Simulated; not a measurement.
Replacing Hg by Bi in NaHg

```
CELL_PARAMETERS angstrom
3.61977 5.43218 0.00000
3.61977 -5.43218 0.00000
0.00000 0.00000 -5.24590
ATOMIC_POSITIONS crystal
Na 0.36800 0.63200 0.75000
Na 0.63200 0.36800 0.25000
Hg 0.30000 0.12400 0.75000
Hg 0.70000 0.87600 0.25000
Hg 0.12400 0.30000 0.25000
Hg 0.87600 0.70000 0.75000
Na 0.81400 0.18600 0.75000
Na 0.18600 0.81400 0.25000
```

Computed with plane-wave PAW DFT: PBE, 420 eV cutoff, 6×6×7 Γ-centred mesh, fermi-dirac occupations of width 0.100 eV. Spin: none. Single points at fixed atoms.

Now every Hg is replaced by Bi on the same fractional sites, and the cell goes from 25.79 to 28.19 Å³ an atom (a = 6.725 Å, b = 6.725 Å, c = 5.404 Å, α = 90.00°, β = 90.00°, γ = 112.64°; 6×6×6 Γ-centred mesh, fermi-dirac occupations of width 0.100 eV).

Q: Give the results for both cells and read them.

A: The runs give:

```csv
quantity,NaHg,NaBi
pressure (GPa),0.6,2.5
formation energy (eV/atom),-0.259,-0.241
```

Mean Bader charges in e: Hg -0.75 becomes Bi -0.76; Na +0.75 → +0.76. Bi is about as electronegative as Hg (Pauling 2.02 against 2.00), and the charges barely move. Neither shows a clear gap on its mesh.

Origins: NaHg, a database entry at a slightly scaled volume; NaBi, a known structure type with other elements put in, at an estimated volume. An invented cell need not be a known compound.

Caveats: atoms and cells are not relaxed; pressure is positive in compression; a dash marks a value that doesn't apply or isn't given.

Of two timed runs behind this (inputs of 8 atoms), the shorter took 70 s of wall time and the longer 87 s, on one thread of Intel Xeon 6975P-C (Granite Rapids), where recorded. Some hosts were shared with other jobs. The program was a development build.
